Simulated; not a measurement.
# Phonons of TlBi₂

Method: r²SCAN, scalar-relativistic; no spin polarisation; PAW, 500 eV, Gaussian smearing of 0.15 eV; PAW files: the program's generated set soft_2.

```
CELL_PARAMETERS angstrom
5.68225 0.00000 0.00000
-2.84113 4.92098 0.00000
0.00000 0.00000 3.42795
ATOMIC_POSITIONS crystal
Bi 0.66667 0.33333 0.50000
Bi 0.33333 0.66667 0.50000
Tl 0.00000 0.00000 0.00000
```

The chain of runs began from a structure of the Materials Project database, expanded in volume; all values here are this work's own. Such entries can be computed or ordered models and not known phases.

Force constants come from finite displacements in a 2×2×2 supercell (the unit cell's 8×8×10 k-mesh, folded to it); the long-range dipole term is not included. Points in reciprocal vectors of this cell: Γ = (0.000, 0.000, 0.000), M = (0.500, 0.000, 0.000), K = (0.333, 0.333, 0.000), A = (0.000, 0.000, 0.500), L = (0.500, 0.000, 0.500), H = (0.333, 0.333, 0.500).

Task: Is the structure dynamically stable along this path, and where does the spectrum end?

Result: Yes: no branch is imaginary beyond numerical noise. The highest frequency is 73 cm⁻¹, at H. Points that don't fit the supercell are interpolated.

Frequencies at the named points (cm⁻¹, imaginary ones negative):
```
point                    ω (cm⁻¹)
    Γ     0 0 0 32 38 46 46 50 50
    M   9 22 22 31 36 36 52 55 67
    K  21 26 29 29 32 32 55 55 65
    A  12 34 34 39 43 43 55 55 64
    L  12 14 35 38 43 49 59 68 70
    H  10 10 44 44 48 53 56 56 73
```

Task: What does the harmonic approximation give for the vibrational free energy, entropy and heat capacity?

Result: Zero-point energy 7.5 meV/atom.
```csv
T (K),F_vib (meV/atom),S (J/K per mole of atoms),C_V (J/K per mole of atoms)
100,-16.1,41.3,24.2
200,-68.6,58.3,24.7
300,-134.6,68.3,24.9
400,-209.3,75.5,24.9
500,-290.5,81.0,24.9
600,-376.9,85.6,24.9
700,-467.6,89.4,24.9
800,-562.0,92.7,24.9
900,-659.7,95.7,24.9
1000,-760.2,98.3,24.9
```

The highest mode, 73 cm⁻¹, is worth 110 K. At 300 K the heat capacity has reached 100 % of the classical limit 3R = 24.9 J/K per mole of atoms, since all modes lie under k_BT.

The crystal is a metal or nearly so; low and unstable modes depend on mesh and smearing.

Run time: 14 min on 4 threads of Arm Neoverse V2, on a shared host, peak memory 6.5 GiB.

No spin–orbit coupling, a notable omission for heavy elements.
